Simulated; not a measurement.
Band structure of RbLuSe₂

```yaml
crystal:
  lattice:
    - [2.06470, 1.19206, 7.87133]
    - [-2.06470, 1.19206, 7.87133]
    - [0.00000, -2.38411, 7.87133]
  atoms:
    - { symbol: Rb, position: [0.00000, 0.00000, 0.00000] }
    - { symbol: Lu, position: [0.50000, 0.50000, 0.50000] }
    - { symbol: Se, position: [0.23179, 0.23179, 0.23179] }
    - { symbol: Se, position: [0.76821, 0.76821, 0.76821] }
```

Atoms are numbered in the order listed.

The structure is an experimental refinement, used without relaxation.

No spin–orbit coupling, which matters for the heavy atoms here.

Theory: DFT, PBE, all-electron LAPW, scalar-relativistic.

Settings: a Γ-centred 7×7×7 k mesh, Fermi–Dirac smearing of 0.03 eV, basis error target 1 meV/atom, no spin polarisation.

Points in fractions of the reciprocal vectors of this cell: Γ (0, 0, 0), T (0.5, 0.5, 0.5), H2 (0.818, 0.182, 0.5), H0 (0.5, -0.182, 0.182), L (0.5, 0, 0), S0 (0.341, -0.341, 0), S2 (0.659, 0, 0.341), F (0.5, 0, 0.5). The path joins them by straight lines in the order Γ–T–H2–H0–L–Γ–S0–S2–F; legs that retrace an earlier one aren't tabulated. Energies are in eV from the top of the valence band.

(1) Is there a gap, and where are the band edges?

(2) List the levels between -5 and 5 eV at the symmetry points.

Answers

(1) 1.91 eV, indirect from Γ to F (0.5, 0, 0.5).

(2) 
Γ: -4.31 (×2), -4.30, -4.29, -4.28 (×2), -4.25, -3.41, -1.65 (×2), -0.35, 0.00 (×2), 2.68, 3.09, 3.25 (×2), 4.90
T: -4.31 (×3), -4.29, -4.28 (×2), -4.25, -2.96, -1.60 (×2), -1.26, -0.11 (×2), 3.11, 3.31 (×2), 3.92, 4.78
H2: -4.30, -4.29 (×3), -4.27 (×3), -2.99, -2.59, -2.37, -1.54, -1.41, -1.39, 3.34, 4.08, 4.34
H0: -4.30, -4.29 (×3), -4.27 (×3), -2.99, -2.59, -2.37, -1.54, -1.41, -1.39, 3.34, 4.08, 4.34
L: -4.31, -4.30, -4.28 (×2), -4.27 (×2), -4.26, -3.46, -2.62, -1.47, -1.45, -1.40, -1.02, 2.32, 3.98, 4.55, 4.93
S0: -4.30, -4.29 (×3), -4.27 (×3), -2.99, -2.59, -2.38, -1.55, -1.43, -1.37, 3.36, 4.18, 4.25
S2: -4.30, -4.29 (×3), -4.27 (×3), -2.99, -2.59, -2.38, -1.55, -1.43, -1.37, 3.36, 4.18, 4.25
F: -4.30, -4.29, -4.28 (×2), -4.27 (×2), -4.26, -3.69, -2.37, -1.74, -1.54, -0.96, -0.91, 1.91, 4.03, 4.89, 4.98

Timing: the run behind this (4 atoms in its input) needed 91 s of wall time on one thread (processor not recorded). The program was a development build.
